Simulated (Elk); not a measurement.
Momentum density of RbAu (Pm-3m)

```
CELL_PARAMETERS angstrom
4.09800 0.00000 0.00000
0.00000 4.09800 0.00000
0.00000 0.00000 4.09800
ATOMIC_POSITIONS crystal
Rb 0.50000 0.50000 0.50000
Au 0.00000 0.00000 0.00000
```

Computed, not measured; unless marked otherwise by LDA, all-electron APW+lo in Elk 11.2.3 with local patches, scalar-relativistic. k mesh 8×8×8, Fermi-Dirac smearing of 0.027 eV, RKmax 7.5. Cell and positions are as listed in the database, not relaxed.

The momentum density of the 40 electrons in bands (cores left out) is summed up to 8 bohr⁻¹ and integrated over planes: J(p) = ∬ ρ(p) d²p⊥, in electrons a cell per bohr⁻¹, impulse approximation, no correlation correction.

(1) What are the directional profiles (Cartesian directions)?

(2) How many electrons have |p| along the first direction under 4 bohr⁻¹, and how large is the anisotropy?

Answers

(1) 

| p (bohr⁻¹) | J[100] | J[110] | J[111] |
| --- | --- | --- | --- |
| 0.00 | 10.967 | 11.217 | 11.254 |
| 0.25 | 10.642 | 10.454 | 10.384 |
| 0.50 | 8.827 | 8.935 | 9.018 |
| 0.75 | 7.401 | 7.407 | 7.339 |
| 1.00 | 5.893 | 5.915 | 5.941 |
| 1.25 | 4.606 | 4.592 | 4.631 |
| 1.50 | 3.531 | 3.530 | 3.479 |
| 1.75 | 2.725 | 2.719 | 2.700 |
| 2.00 | 2.122 | 2.107 | 2.138 |
| 2.25 | 1.631 | 1.647 | 1.650 |
| 2.50 | 1.321 | 1.322 | 1.320 |
| 2.75 | 1.103 | 1.094 | 1.090 |
| 3.00 | 0.935 | 0.939 | 0.939 |
| 3.25 | 0.827 | 0.828 | 0.829 |
| 3.50 | 0.749 | 0.749 | 0.750 |
| 3.75 | 0.688 | 0.688 | 0.688 |
| 4.00 | 0.639 | 0.639 | 0.640 |

(2) Twice the area under J[100] is 29.40 (the cutoff trims the planes, and the coarse grid in p adds an error of a per cent or so) of 40; the rest lies at higher momentum, in the tails that orthogonality to the cores and any tightly bound shells give, or beyond the cutoff. Against J[100], the largest difference is J[111] − J[100] near p = 0.00, 0.287, or 2.6 % of J(0).

Keep in mind: no spin-orbit coupling on heavy atoms; this read-out of Elk was held against a second program or published values on a few crystals only; momentum cutoff trims the tails of tight shells.

The Elk run behind this (2 atoms in its input) took 4.1 min of wall time on one thread of Arm Neoverse V1. Launch command: `OMP_NUM_THREADS=1 elk`. The host was shared with other jobs, which can slow a run.
